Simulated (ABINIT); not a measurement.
The system is TiRh.

```
Rh Ti
1.0
     3.11520    0.00000    0.00000
     0.00000    3.11520    0.00000
     0.00000    0.00000    3.11520
Rh Ti
1 1
Direct
  0.00000 0.00000 0.00000
  0.50000 0.50000 0.50000
```

The cell comes from a database or a generator and needn't be the stable form of this composition.

* Program: ABINIT 10.8.3 (patched build)
* Task: single point
* Functional: PBE
* Potentials or basis: JTH PAW PBE v2.0
* Cutoff: 435 eV
* k mesh: 9 × 9 × 9
* Occupations: fermi-dirac, width 0.05 eV
* Spin: no spin polarisation

On this cell: pressure -0.9 GPa; largest force zero by symmetry; band gap on the k mesh none (metal or under the smearing width).

The same run follows on a disturbed copy (atoms moved at random, drawn with an rms of 0.05 Å):

```
Rh Ti
1.0
     3.11520    0.00000    0.00000
     0.00000    3.11520    0.00000
     0.00000    0.00000    3.11520
Rh Ti
1 1
Direct
  0.99062 0.00905 0.01545
  0.50750 0.49738 0.48607
```

Problem. What does the disturbed cell give?

Solution. The energy (extrapolated to zero smearing) moves by +12.3 meV/atom; pressure -0.1 GPa; largest force 0.436 eV/Å; band gap on the k mesh none (metal or under the smearing width).

Forces on the atoms (eV/Å):
```
Rh   0.203 -0.139 -0.359
Ti  -0.203  0.139  0.359
```

Stress tensor (GPa, compression positive):
```
-0.02 -0.08 -0.16
-0.08  0.10  0.12
-0.16  0.12 -0.51
```

Time and hardware: of two timed runs behind this (PBE single point; inputs of 2 atoms), the shorter took 31 s of wall time and the longer 5.3 min, on one thread of Arm Neoverse V1. Launch command: `abinit run.abi > log 2>&1`. The hosts were shared with other jobs, which can slow a run.
